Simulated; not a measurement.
# EuS (Fm-3m): reference runs

Reference runs on EuS: the cell as given.

Program: an electronic-structure code. These are calculated values, not measurements. Logs are shortened: lines on timing, memory, paths and dates and some standing lists are left out, and cuts for length are marked.

**What was measured.**

From “Crystal-field mediated electronic transitions of EuS up to 35 GPa”, 2022, pmc:8786971, for a powder of EuS at 300 K: band gap 1.72 eV (optical).

The runs below are set against these values where they give the same quantity.

## Step 1: The structure

It takes space group Fm-3m (No. 225, cubic). Conventional cell: a = 5.957 Å, b = 5.957 Å, c = 5.957 Å, α = 90.00°, β = 90.00°, γ = 90.00°. Eu (site symmetry m-3m) has 6 S at 2.98 Å as nearest neighbours. S (site symmetry m-3m) has 6 Eu at 2.98 Å as nearest neighbours.

## Step 2: Single point, PBEsol, collinear spin, ferromagnetic start

Contents of input.yaml:

```yaml
crystal:
  lattice:
    - [0.0, 2.9785, 2.9785]
    - [2.9785, 0.0, 2.9785]
    - [2.9785, 2.9785, 0.0]
  atoms:
    - { symbol: Eu, position: [0.0, 0.0, 0.0], spin: 7.0 }
    - { symbol: S, position: [0.5, 0.5, 0.5] }
hamiltonian:
  xc: pbesol
  pseudopotentials: { kind: paw }
magnetization:
  spin_polarized: true
kpoints:
  mp_grid: { grid: [8, 8, 8] }
scf:
  occupations: { method: fermi_dirac, width: 0.05 }
output:
  forces: true
  stress: true
  eigenvalues: true
```

Potentials or basis: built-in PAW.

The run is started by

```
$ dft run input.yaml --threads 2 --pin off --max-ram 5632MiB --backend cpu --events-out ev --progress --plain --runs-dir out
```

Standard output:

```text
Warning: RAYON_NUM_THREADS=2 ignored (pool sized by the plan → 2); use --threads N
Engine: dft, x86_64-unknown-linux-gnu
Pseudopotentials: kind: paw
Pseudopotential: Eu, paw, valence charge 17, recommended cutoff 420 eV (normal), Eu.paw
Pseudopotential: S, paw, valence charge 6, recommended cutoff 420 eV (normal), S.paw
Functional definition: PBEsol
  exchange = pbesol_x
  correlation = pbesol_c
Crystal: 2 atoms, lattice volume = 52.847 Å³
Basis set: ecut = 420 eV, 1037 PW (Γ), exchange–correlation on 60×60×60 points (8 copies of the dense FFT grid, shifted against one another)
Bands: 19, of which v1, the nominal top of the filled ones, is band 12 counted from 1 (11 counted from 0)
Symmetry: 48 space group operations
Space group: Fm-3m (ITA 225), of the structure as read, at distance tolerance 3.8e-5 Å
Magnetic group: BNS 225.116 (UNI 1618), of the structure as read, at distance tolerance 3.8e-5 Å
k-points: 29 of 512
Non-local potential: Eu, projectors of the file, l = 0: 3, l = 1: 2, l = 2: 2, l = 3: 3
Non-local potential: S, projectors of the file, l = 0: 2, l = 1: 2, l = 2: 2
PAW form: soft (Blöchl's): semilocal exchange-correlation on the pseudo side does not see the compensation charge
PAW frozen core: Eu, regenerated for the run's functional, and the local potential with it (the file was generated under x = pbe(κ = 0.804, μ = 0.2195149727645171), c = pbe(β = 0.06672455060314922))
PAW frozen core: S, regenerated for the run's functional, and the local potential with it (the file was generated under x = pbe(κ = 0.804, μ = 0.2195149727645171), c = pbe(β = 0.06672455060314922))
PAW one-centre angular grid: Eu, 590 points (default); XC on 64 Gauss nodes
PAW one-centre angular grid: S, 110 points (default); XC on 64 Gauss nodes
Initial density: superposition of atomic densities (chi_scale 0.1, normalization cell)
Starting moments: Σ|m| = 7 μB on 1 of 2 sites
Initial wavefunctions: pseudopotential atomic-orbital guess
Functional: x = pbesol(κ = 0.804, μ = 0.12345679012345678), c = pbesol(β = 0.046)
SCF iter   1: F=—  HF=-9552.926659 eV  |F-HF|=—  |Δ(HF+E_count)|=         —  Δρ=3.87e-2 (↑3.87e-2 ↓2.23e-2)  dr2=8.04e-1  dr2_m=3.48e-1  M=6.814 μB ∫|m|=6.912 μB  β_m=0.30  ethr=3.10e-3  ⟨swp⟩=5.9  Hψ=5301  notcnv=0
Mixer restart at iter 1: flushing history
preconditioner: auto → Kerker (q_TF=auto, 2.375 Å⁻¹)  [metal: Δε(μ)=0.025 eV  Ē_g=11.926 eV  σ=0.050 eV  W_gap=0.12  n_scr=14 (ndim 8)  ℏωp=23.4 eV  f_vac=0.000  D(μ)=4.09/eV (n_scr^D=58)]
spin=Collinear: Kerker preconditioning applied to the charge; magnetization (m = ρ↑ − ρ↓) channel mixes plain (no charge-response kernel on spin).
SCF iter   2: F=—  HF=-9553.115624 eV  |F-HF|=—  |Δ(HF+E_count)|=   1.89e-1  Δρ=2.59e-2 (↑2.59e-2 ↓1.60e-2)  dr2=4.09e-1  dr2_m=1.59e-1  M=6.824 μB ∫|m|=6.924 μB  β_m=0.54  ethr=3.10e-3  ⟨swp⟩=2.5  Hψ=2083  notcnv=0  defer=57
SCF iter   3: F=—  HF=-9553.488264 eV  |F-HF|=—  |Δ(HF+E_count)|=   3.73e-1  Δρ=1.46e-2 (↑1.46e-2 ↓4.39e-3)  dr2=1.15e-1  dr2_m=2.97e-2  M=6.878 μB ∫|m|=6.997 μB  β_m=0.65  ethr=1.78e-3  ⟨swp⟩=3.0  Hψ=2124  notcnv=0  defer=64
SCF iter   4: F=—  HF=-9553.675914 eV  |F-HF|=—  |Δ(HF+E_count)|=         —  Δρ=6.09e-3 (↑6.09e-3 ↓2.51e-3)  dr2=4.43e-2  dr2_m=2.83e-3  M=6.939 μB ∫|m|=7.065 μB  β_m=0.65  ethr=4.98e-4  ⟨swp⟩=3.1  Hψ=2615  notcnv=0  defer=63
Mixer restart at iter 4: flushing history
SCF iter   5: F=—  HF=-9553.711145 eV  |F-HF|=—  |Δ(HF+E_count)|=   3.52e-2  Δρ=4.00e-3 (↑4.00e-3 ↓1.69e-3)  dr2=2.33e-2  dr2_m=1.06e-3  M=6.957 μB ∫|m|=7.085 μB  β_m=0.67  ethr=1.92e-4  ⟨swp⟩=2.8  Hψ=1913  notcnv=0  defer=67
SCF iter   6: F=—  HF=-9553.730944 eV  |F-HF|=—  |Δ(HF+E_count)|=   1.98e-2  Δρ=9.05e-4 (↑9.05e-4 ↓7.60e-4)  dr2=2.51e-3  dr2_m=2.93e-5  M=6.975 μB ∫|m|=7.108 μB  β_m=0.91  ethr=1.01e-4  ⟨swp⟩=3.1  Hψ=2609  notcnv=0  defer=70
SCF iter   7: F=—  HF=-9553.731211 eV  |F-HF|=—  |Δ(HF+E_count)|=   2.67e-4  Δρ=1.19e-3 (↑1.19e-3 ↓2.81e-4)  dr2=7.42e-4  dr2_m=1.42e-4  M=6.977 μB ∫|m|=7.110 μB  β_m=0.83  ethr=1.09e-5  ⟨swp⟩=2.4  Hψ=2131  notcnv=0  defer=71
SCF iter   8: F=—  HF=-9553.731423 eV  |F-HF|=—  |Δ(HF+E_count)|=   2.11e-4  Δρ=2.99e-4 (↑2.99e-4 ↓1.64e-4)  dr2=1.21e-4  dr2_m=8.81e-6  M=6.976 μB ∫|m|=7.109 μB  β_m=0.83  ethr=3.22e-6  ⟨swp⟩=2.1  Hψ=2081  notcnv=0  defer=71
SCF iter   9: F=—  HF=-9553.731460 eV  |F-HF|=—  |Δ(HF+E_count)|=   3.77e-5  Δρ=8.46e-5 (↑8.46e-5 ↓6.24e-5)  dr2=9.83e-6  dr2_m=8.01e-7  M=6.976 μB ∫|m|=7.110 μB  β_m=0.91  ethr=5.26e-7  ⟨swp⟩=2.3  Hψ=1830  notcnv=0  defer=71
SCF iter  10: F=—  HF=-9553.732660 eV  |F-HF|=—  |Δ(HF+E_count)|=   1.20e-3  Δρ=2.84e-5 (↑2.84e-5 ↓1.94e-5)  dr2=1.10e-6  dr2_m=4.86e-8  M=6.976 μB ∫|m|=7.110 μB  β_m=0.96  ethr=4.27e-8  ⟨swp⟩=2.5  Hψ=1774  notcnv=0  defer=71
SCF iter  11: F=—  HF=-9553.732662 eV  |F-HF|=—  |Δ(HF+E_count)|=   1.23e-6  Δρ=4.80e-6 (↑4.80e-6 ↓4.06e-6)  dr2=4.62e-8  dr2_m=2.73e-9  M=6.976 μB ∫|m|=7.110 μB  β_m=0.98  ethr=4.76e-9  ⟨swp⟩=2.0  Hψ=1736  notcnv=0  defer=71
SCF iter  12: F=-9553.732662 eV  HF=-9553.732662 eV  |F-HF|=8.59e-10  |Δ(HF+E_count)|=   3.42e-8  Δρ=2.10e-6 (↑2.10e-6 ↓9.00e-7)  dr2=3.50e-9  dr2_m=5.19e-10  M=6.976 μB ∫|m|=7.110 μB  ethr=2.01e-10  ⟨swp⟩=6.0  Hψ=4911  notcnv=0
SCF 1 converged in 12 iterations: F = -9553.732662 eV  dr2 = 3.50e-9
SCF converged after 12 iterations
Magnetization: 6.9758 μB (14.9879 up, 8.0121 down)
Absolute magnetization: 7.1103 μB (∫|ρ↑−ρ↓|, with the PAW one-centre terms)
Spin contamination: 0.0110 ħ² per cell (⟨S²⟩ above its minimum at these occupations)
Per-site moments (μB) at R_I (Å): [(6.747292995670429, 1.22863125), (-0.06046347717534318, 1.22863125)]
Free energy (F): -9553.732662 eV
Harris-Foulkes:  -9553.732662 eV  (|F-HF|=8.59e-10)
Internal energy: -9553.722115 eV  (E = F + TS)
E sigma→0 (E₀):  -9553.727388 eV
Entropy (-TS):   -0.010547 eV (-5.273 meV/atom)
Fermi energy:    10.171068 eV
--- Per-component energies (eV) ---
  E_band       = -10.980659
  E_kinetic    = 459.627442
  E_local      = -2150.999732  (includes V_loc(G=0)·N_el)
  E_nonlocal   = 501.585868
  E_hartree    = 848.591834
  E_xc         = -273.343043
  E_vxc        = -291.404657  (∫ρ·V_xc dr)
  E_paw        = -6870.188583  (= ΣΔE_a)
  E_vpaw       = -226.970677  (= ΣTr[D̂ρ^β])
  E_aug_tail   = 0.000001  (compensation charges beyond the density's cutoff)
  E_ewald      = -2069.644683
  E_core_change = 0.648780  (= ΣΔE_core)
  E_smearing   = -0.010547  (= −TS)
  E_closure    = 0.000000  (closes the sum)
  Σ components = -9553.732662   (vs F -9553.732662, Δ=0.00e0)
--- Forces (eV/Å), atoms counted from 1 ---
  atom   1  Eu    -0.00000000     0.00000000    -0.00000000
  atom   2  S      0.00000000    -0.00000000    -0.00000000
  max |Σ_I F_I| component: 3.19e-30 eV/Å
--- Stress (GPa, compression-positive) ---
       -5.465928       0.000000      -0.000000
       -0.000000      -5.465928       0.000000
        0.000000      -0.000000      -5.465928
  P = ⅓ Tr σ = -5.4659 GPa (-54.659 kbar)
--- Band table (eV; the first three rows and the last of 58) ---
  k-point 0 ↑: bands = ["-31.2541", "-9.9463", "-9.9463", "-9.9463", "-3.2270", "7.4599", "7.4599", "7.4599", "9.7286", "9.8905", "9.8905", "9.8905", "10.2133", "10.2133", "10.2133", "10.9163", "11.2303", "11.2303", "11.2303"]
  k-point 1 ↑: bands = ["-31.2521", "-9.9985", "-9.9500", "-9.9500", "-3.1065", "6.8955", "7.2565", "7.2565", "9.7201", "9.8601", "9.8601", "9.8913", "10.0284", "10.0724", "10.0724", "11.2478", "11.5272", "11.5272", "11.8426"]
  k-point 2 ↑: bands = ["-31.2475", "-10.1198", "-9.9590", "-9.9590", "-2.8106", "5.8911", "6.8380", "6.8380", "9.7058", "9.8077", "9.8077", "9.8928", "9.9119", "9.9265", "9.9265", "11.5991", "12.2554", "12.2554", "13.2275"]
  k-point 28 ↓: bands = ["-28.1859", "-7.8723", "-7.8723", "-7.8341", "-2.6241", "6.2635", "6.6753", "6.6753", "12.3634", "12.3634", "14.2382", "14.3407", "14.3715", "14.3715", "14.5260", "14.7718", "14.7718", "14.7980", "15.1928"]
```

Wall time 1.8 s (2 threads of Intel Xeon 6975P-C (Granite Rapids), shared host); peak memory 0.45 GiB.

Results:

```yaml
Free_energy: -9553.7327 eV
Pressure: -5.5 GPa
Band_gap_on_the_k_mesh: none (metal or under the smearing width)
Net_moment: 6.98 μB per cell
Absolute_moment: 7.11 μB per cell
Site_moments: Eu +6.75; S -0.06 μB
```

Caveat: spin-orbit coupling is left out, which moves the levels of the heavy elements; a cell with one magnetic atom can't hold antiferromagnetic order, which such compounds often take; without U or exact exchange the f levels are misplaced, which can close gaps and shift moments and volumes; the PAW data sets come from PBE, with cores solved anew for the run's functional, which leaves a small shift of forces and pressure. The state reached can hang on the start; a lower one may exist.

## Step 3: Comparison with measurements

Step 2. Measured gap of EuS: 1.72 eV (optical; 300 K; powder; “Crystal-field mediated electronic transitions of EuS up to 35 GPa”, 2022, pmc:8786971). This calculation gives 0.00 eV (-1.72 eV). So large a miss can be the level of theory's own, or it may mean another phase, state or a wrong row. Spin-orbit coupling on Eu is left out. The value is that of PBEsol on a finite k mesh, which can miss the band edges, without temperature or zero-point motion. Semilocal functionals fall short of measured gaps as a rule. The run's magnetic order (collinear spin, ferromagnetic start) needn't be the measured crystal's.
